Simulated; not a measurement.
**InGaAs2: the effect of target pressure**

The system is InGaAs2.

```xyz
4
Lattice="2.1144 1.2208 6.9005 -2.1144 1.2208 6.9005 0.0000 -2.4415 6.9005" Properties=species:S:1:pos:R:3 pbc="T T T"
In    0.0000    0.0000   12.9355
As    0.0000    0.0000   10.2598
As    0.0000    0.0000    0.0983
Ga    0.0000    0.0000    2.5833
```

The cell comes from a database or a generator and needn't be the stable form of this composition.

Alike in all runs:

* Program: an electronic-structure code
* Task: relaxation of cell and atoms
* Functional: PBEsol
* Potentials or basis: built-in PAW
* Cutoff: 420 eV (not typed: the program's choice for these potentials)
* k mesh: 7 × 7 × 7
* Occupations: fermi-dirac, width 0.05 eV
* Spin: no spin polarisation

Each run relaxes the cell or the atoms first.

| target pressure | relaxed volume (Å³/atom) | gap on the mesh (eV) |
| --- | --- | --- |
| 0 GPa | 25.43 | none |
| 2 GPa | 24.65 | none |
| 5 GPa | ? | ? |
| 10 GPa | 22.44 | 0.25 |
| 20 GPa | 20.68 | 0.60 |
| 30 GPa | 19.42 | 0.48 |

Q: What does the run with target pressure 5 GPa give?

A: Relaxed volume 23.69 Å³/atom; gap on the mesh none.

Worked out: In Murnaghan's law V^(-B') rises as a straight line in P. The other rows fit best with B' = 4.0, V0 = 25.42 Å³/atom and B0 = 62 GPa, which gives 23.71 Å³/atom at 5 GPa, against the run's 23.69.

Caveats: the plane-wave basis is chosen anew once the cell has moved, so the energies of steps on either side of that aren't comparable; the PAW data sets come from PBE, with cores solved anew for the run's functional, which leaves a small shift of forces and pressure; the volume moved by over 15 % (some runs); odd divisions of the mesh miss points on the zone boundary, where band edges often lie, so the gap on the mesh can be too wide (some runs); spin-orbit coupling is left out, which moves the levels of the heavy elements (some runs).

A k mesh can miss the band edges.

A gap of «none» marks a metal or a gap under the smearing width.

Cost: 6 timed runs behind this (PBEsol cell relaxation; inputs of 4 atoms) took 56 to 72 s of wall time each (median 62 s), on 2 threads of Arm Neoverse V1. Launch command: `dft run input.yaml --threads 2 --pin off --max-ram 5632MiB --backend cpu --events-out ev --progress --plain --runs-dir out`. The hosts were shared, so the times are rough. The program was a development build.
